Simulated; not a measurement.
# VO2: properties at the relaxed cell

This session takes VO2 and sets out to see whether it has a gap, which orbitals make up the states near it and how charge is shared and see how the gap depends on the functional.

The COD entry's cell or inner coordinates are ideal or old and differ from later refinements, so a difference from it is no clean test against experiment.

Computed with an electronic-structure code (DFT PBE, scalar-relativistic, plane waves, PAW, unless a step's input says otherwise).

2 further runs of the same task are left out: 2 set aside as unsound or not needed.

**1. Starting point**

The structure is tetragonal, space group P4_2/mnm (No. 136). The conventional cell has a = 4.584 Å, b = 4.584 Å, c = 2.838 Å, α = 90.00°, β = 90.00°, γ = 90.00°. V (site symmetry mmm) has 6 O at 1.92 to 1.94 Å as nearest neighbours. O (site symmetry m2m) has 3 V at 1.92 to 1.94 Å as nearest neighbours.

Coordinates:

```cif
data_structure
_symmetry_space_group_name_H-M 'P 1'
_symmetry_Int_Tables_number 1
_cell_length_a 4.5835
_cell_length_b 4.5835
_cell_length_c 2.8384
_cell_angle_alpha 90.000
_cell_angle_beta 90.000
_cell_angle_gamma 90.000
_cell_volume 59.63
loop_
_atom_site_label
_atom_site_type_symbol
_atom_site_fract_x
_atom_site_fract_y
_atom_site_fract_z
_atom_site_occupancy
V1 V 0.00000 0.00000 0.00000 1
V2 V 0.50000 0.50000 0.50000 1
O1 O 0.29999 0.29999 0.00000 1
O2 O 0.20001 0.79999 0.50000 1
O3 O 0.70001 0.70001 0.00000 1
O4 O 0.79999 0.20001 0.50000 1
```

It is the result of an earlier relaxation at this level (volume 9.94 Å³/atom; gap on the mesh: none (metal), site moments up to 0.8 μB).

**2. Electronic structure at the relaxed geometry**

The input, input.yaml:

```yaml
crystal:
  lattice:
    - [4.5835460074, 0.0, 0.0]
    - [0.0, 4.5835460074, 0.0]
    - [0.0, 0.0, 2.8383680532]
  atoms:
    - { symbol: V, position: [0.0, 0.0, 0.0], spin: 0.92 }
    - { symbol: V, position: [0.5, 0.5, 0.5], spin: 0.92 }
    - { symbol: O, position: [0.2999928517, 0.2999928517, 0.0] }
    - { symbol: O, position: [0.2000071483, 0.7999928517, 0.5] }
    - { symbol: O, position: [0.7000071483, 0.7000071483, 0.0] }
    - { symbol: O, position: [0.7999928517, 0.2000071483, 0.5] }
basis:
  ecutwfc: 420
kpoints:
  mp_grid: { grid: [8, 8, 12] }
  band_path:
    path:
      - [[0.0, 0.0, 0.0], [0.0, 0.5, 0.0], [0.5, 0.5, 0.0], [0.0, 0.0, 0.0], [0.0, 0.0, 0.5], [0.0, 0.5, 0.5], [0.5, 0.5, 0.5], [0.0, 0.0, 0.5]]
      - [[0.0, 0.5, 0.0], [0.0, 0.5, 0.5]]
      - [[0.5, 0.5, 0.0], [0.5, 0.5, 0.5]]
    npoints: 14
hamiltonian:
  xc: pbe
scf:
  occupations: { method: gaussian, width: 0.1 }
  n_extra_bands: 15
output:
  forces: true
  stress: true
  eigenvalues: true
  populations: true
  dos: { projected: true, de: 0.02, nscf_kmesh: { grid: [12, 12, 18] } }
  bader: true
  write_density: true
  write_potential: true
  elf: true
  volumetric_format: npy
magnetization:
  spin_polarized: true
checkpoint:
  read: start.run
  write: ck
  compress: false
  write_wavefunctions: false
  write_every: 100000
```

Started as:

```console
dft run input.yaml --threads 2 --pin off --max-ram 5120MiB --backend cpu --events-out ev --progress --plain --runs-dir out
```

The log of the run, cut to the lines that bear on the results:

```text
Warning: checkpoint.read: spin seed differs: saved bb1112306cb5…, current ddd91cdddb92…; the loaded state replaces the seed-built initial guess (but the starting_ns of a DFT+U solve that opens without the state's occupation matrices), so the run may converge into the producing seed's [...]
Warning: RAYON_NUM_THREADS=2 ignored (pool sized by the plan → 2); use --threads N
scf.n_extra_bands = 15 over 25 filled bands (N_el = 50.0): the run solves 40 bands
[...]
Pseudopotentials: kind: paw
Pseudopotential: V, paw, valence charge 13, recommended cutoff 420 eV (normal), V.paw
Pseudopotential: O, paw, valence charge 6, recommended cutoff 420 eV (normal), O.paw
Functional definition: PBE
[...]
Crystal: 6 atoms, lattice volume = 59.631 Å³
[...]
--- Stress (GPa, compression-positive) ---
        0.010772       0.000000       0.000000
        0.000000       0.010772       0.000000
        0.000000       0.000000      -0.005784
  P = ⅓ Tr σ = 0.0053 GPa (0.053 kbar)
--- Band table (eV; the first three rows and the last of 210) ---
[...]
--- Löwdin populations: 6 sites ---
  site symbol       q [e]    m [muB]
     0      V     11.6432     1.1146
     1      V     11.6432     1.1146
     2      O      6.6382    -0.0614
     3      O      6.6382    -0.0614
     4      O      6.6382    -0.0614
     5      O      6.6382    -0.0614
  spilling = 0.003211 (of n_electrons = 50.000000)
--- Bader charges: 6 sites ---
  site symbol  charge [e]  shift [e]    m [muB]
     0      V      2.1091     0.0029     1.0163
     1      V      2.1092     0.0029     1.0163
     2      O     -1.0546     0.0014    -0.0082
     3      O     -1.0546     0.0014    -0.0082
     4      O     -1.0546     0.0014    -0.0082
     5      O     -1.0546     0.0014    -0.0082
  estimated error of the sums over rays = 4.7e-4 e
```

Wall time 38 s (2 threads of Intel Xeon 6975P-C (Granite Rapids), shared host); peak memory 0.81 GiB.

start.run is the saved state of the run that this one goes on from.

Site by site:

| atom | moment in the atom's sphere (μB) | Löwdin electrons | Bader charge (e) | Bader volume (Å³) |
| --- | --- | --- | --- | --- |
| V1 | 0.83 | 11.64 | +2.11 | 7.0 |
| V2 | 0.83 | 11.64 | +2.11 | 7.0 |
| O3 | -0.05 | 6.64 | -1.05 | 11.4 |
| O4 | -0.05 | 6.64 | -1.05 | 11.4 |
| O5 | -0.05 | 6.64 | -1.05 | 11.4 |
| O6 | -0.05 | 6.64 | -1.05 | 11.4 |

The Löwdin counts miss 0.16 of the 50 electrons, which the atomic orbitals do not span, so they are no charges.

From bands.tsv, the levels nearest the Fermi level at the path's corners, in eV from the Fermi level:

```
point  band 24 dn  band 24 up  band 25 up  band 26 up  band 27 up  band 28 up  band 25 dn  band 26 dn
    Γ       -1.52       -1.53       -1.02       -0.79       -0.33       -0.33        0.19        0.24
    X       -2.26       -2.19       -0.33       -0.33        0.28        0.28        0.79        0.79
    M       -2.75       -2.69       -0.99       -0.99       -0.32       -0.32        0.14        0.14
    Γ       -1.52       -1.53       -1.02       -0.79       -0.33       -0.33        0.19        0.24
    Z       -3.09       -3.13        0.39        0.39        0.56        0.56        1.37        1.37
    R       -2.59       -2.49       -0.84       -0.84        0.54        0.54        0.33        0.33
    A       -2.26       -2.24        0.07        0.07        0.44        0.44        1.05        1.05
    Z       -3.09       -3.13        0.39        0.39        0.56        0.56        1.37        1.37
    X       -2.26       -2.19       -0.33       -0.33        0.28        0.28        0.79        0.79
    R       -2.59       -2.49       -0.84       -0.84        0.54        0.54        0.33        0.33
    M       -2.75       -2.69       -0.99       -0.99       -0.32       -0.32        0.14        0.14
    A       -2.26       -2.24        0.07        0.07        0.44        0.44        1.05        1.05
```

Counts of states by energy window (eV from the Fermi level), total and by projection:

```csv
from,to,total,V 3d,O 2p
-7,-6,5.33,1.30,3.84
-6,-5,4.24,1.09,3.03
-5,-4,4.84,0.73,3.94
-4,-3,4.89,0.74,4.04
-3,-2,3.77,0.35,3.36
-2,-1,0.38,0.02,0.35
-1,0,1.99,1.68,0.28
0,1,4.58,3.75,0.76
1,2,4.46,3.57,0.80
2,3,2.28,1.65,0.44
3,4,3.40,2.25,0.85
4,5,2.90,1.79,0.97
5,6,0.40,0.24,0.14
```

A further 25 or so states lie below the table's range.

Density in a lattice plane of the grid's cell (edges 4.58 and 4.58 Å, at 0.000 of the third edge), which holds V and O.

Ten even steps from '0' (0.04 e/Å³) to '9' (16.58 e/Å³):
```
864100000000000000000146
432100000000000000000123
110000000000000000000001
000000000000000112110000
000000000000001233320000
000000000000001344321000
000000000000001233320000
000000000000000112110000
000000000000000000000000
000000000000000000000000
000000000000000000000000
000001121100000000000000
000002333210000000000000
000012344310000000000000
000002333210000000000000
000001121100000000000000
110000000000000000000001
432100000000000000000123
864100000000000000000146
985200000000000000000258
```
Columns run along the first of these edges and rows up along the second, over one cell in 24 and 20 even steps from the bottom left corner. Atoms in the plane (fractional): V at (0.00, 0.00), O at (0.30, 0.30), O at (0.70, 0.70).

ELF in the same plane.

Ten even steps from ' ' (0.01) to '@' (0.82):
```
%%@@@@##--..                ::----::....--##%%@@
%%%%##++::              ..--++######++--::==##%%
**++==::..            ..--**%%@@@@@@@@##==::--++
::....                ::++%%@@@@@@@@@@@@##==....
                    ..--**@@@@%%##**##@@@@##==..
                    ..==##@@@@##==--**@@@@@@**::
                    ..--**%%@@%%****##@@@@@@**::
                    ..::==##%%@@@@@@@@@@@@%%++..
        ....::----::....::==**%%@@@@@@%%##++::  
      ::==++**##**++--::..::--++**##**++==::    
    ::++##%%@@@@@@%%**==::....::----::....      
  ..++%%@@@@@@@@@@@@%%##==::..                  
  ::**@@@@@@##****%%@@%%**--..                  
  ::**@@@@@@**--==##@@@@##==..                  
  ..==##@@@@##**##%%@@@@**--..                  
::....==##@@@@@@@@@@@@%%++::                ....
**++--::==##@@@@@@@@%%**--..            ..::==++
%%%%##==::--++######++--..              ::++##%%
%%@@%%##--....::----::                ..--##@@@@
##%%@@%%==..                          ..==%%@@%%
```
Columns run along the first of these edges and rows up along the second, over one cell in 24 and 20 even steps from the bottom left corner. Atoms in the plane (fractional): V at (0.00, 0.00), O at (0.30, 0.30), O at (0.70, 0.70).

Both are smooth fields of the valence electrons: close to the nuclei they are not physical.

Spin density (up less down) in a lattice plane of the grid's cell (edges 4.58 and 4.58 Å, at 0.000 of the third edge), which holds V and O.

Ten even steps from '0' (-0.09 e/Å³) to '9' (1.46 e/Å³):
```
764311000000000000001236
443211000000000000000013
221110000000000000000001
111000000000000000000001
000000000000000000000000
000000000000000000000000
000000000000000000000000
000000000000000000000000
000000000000000000000000
000000000000000000000000
000000000000000000000000
000000000000000000000000
000000000000000000000000
000000000000000000000000
000000000000000000000000
110000000000000000000011
210000000000000000001112
431000000000000000011234
763210000000000000011346
985311000000000000011358
```
Columns run along the first of these edges and rows up along the second, over one cell in 24 and 20 even steps from the bottom left corner. Atoms in the plane (fractional): V at (0.00, 0.00), O at (0.30, 0.30), O at (0.70, 0.70).

Outside the cores ELF peaks at 0.83 in the shell around O, 0.6 Å from O.

**3. The same system, input altered**

The input, input.yaml:

```yaml
crystal:
  lattice:
    - [4.5835460074, 0.0, 0.0]
    - [0.0, 4.5835460074, 0.0]
    - [0.0, 0.0, 2.8383680532]
  atoms:
    - { symbol: V, position: [0.0, 0.0, 0.0], spin: 0.92 }
    - { symbol: V, position: [0.5, 0.5, 0.5], spin: 0.92 }
    - { symbol: O, position: [0.2999928517, 0.2999928517, 0.0] }
    - { symbol: O, position: [0.2000071483, 0.7999928517, 0.5] }
    - { symbol: O, position: [0.7000071483, 0.7000071483, 0.0] }
    - { symbol: O, position: [0.7999928517, 0.2000071483, 0.5] }
basis:
  ecutwfc: 420
kpoints:
  mp_grid: { grid: [8, 8, 12] }
hamiltonian:
  xc: pbe
scf:
  occupations: { method: gaussian, width: 5.0 }
  max_iter: 60
output:
  forces: true
  eigenvalues: true
  stress: true
magnetization:
  spin_polarized: true
```

Started as:

```console
dft run input.yaml --threads 2 --pin off --max-ram 5120MiB --backend cpu --events-out ev --progress --plain --runs-dir out
```

The log of the run, cut to the lines that bear on the results:

```text
Warning: RAYON_NUM_THREADS=2 ignored (pool sized by the plan → 2); use --threads N
band count auto-derived: 54 (N_el = 50.0; filled up to band 25; 32 by the electrons, moments and atoms)
[...]
[... 4 set-up lines as earlier in the session ...]
[...]
Crystal: 6 atoms, lattice volume = 59.631 Å³
[...]
WARN: the starting moments were not kept: the SCF closed with an absolute magnetisation of 1.7e-6 μB, where they sum to 1.84 μB in size (2 sites). That is at most 0.1 of that sum. Measured as dr2_m measures the in/out step, that magnetisation stands 6.3e-13 eV from none, at or under the [...]
Fermi energy:    11.210314 eV
[...]
--- Forces (eV/Å), atoms counted from 1 ---
  atom   1  V      0.00000000    -0.00000000     0.00000000
  atom   2  V      0.00000000    -0.00000000     0.00000000
  atom   3  O     -0.60647743    -0.60647743     0.00000000
  atom   4  O      0.60647743    -0.60647743     0.00000000
  atom   5  O      0.60647743     0.60647743     0.00000000
  atom   6  O     -0.60647743     0.60647743     0.00000000
[...]
--- Stress (GPa, compression-positive) ---
       40.767372       0.000000       0.000000
        0.000000      40.767372       0.000000
        0.000000       0.000000      56.994200
  P = ⅓ Tr σ = 46.1763 GPa (461.763 kbar)
--- Band table (eV; the first three rows and the last of 210) ---
[...]
```

Wall time 14 s (2 threads of Intel Xeon 6975P-C (Granite Rapids), shared host); peak memory 0.77 GiB.

**4. Can this result be trusted?**

The run converged and reported no error, with warnings (seeded moment not kept). It gives a pressure of 46 GPa, far from the sound run.

Look at the input: scf.occupations.width is 5.0. The width is far wider than usual, so occupations near the Fermi level are blurred and the entropy term grows.

To undo it: set scf.occupations.width to 0.1.

| run | ending | energy change | pressure (GPa) | gap (eV) | abs. moment (μB) | force (eV/Å) | cycles | time |
| --- | --- | --- | --- | --- | --- | --- | --- | --- |
| step 2 | converged | 0 | 0.0 | 0.00 | 2.43 | 0.00 | - | 38 s |
| altered | converged | -152.2 meV/atom (σ→0) | 46.2 | 0.00 | 0.00 | 0.86 | 11 | 14 s |

Changing the smearing moves the energy by -152.2 meV/atom (σ→0 values), and the pressure goes from 0.0 to 46.2 GPa, the absolute moment goes from 2.43 to 0.00 μB and the largest force goes from 0.00 to 0.86 eV/Å.

(Part 1 of 4 ends here.)
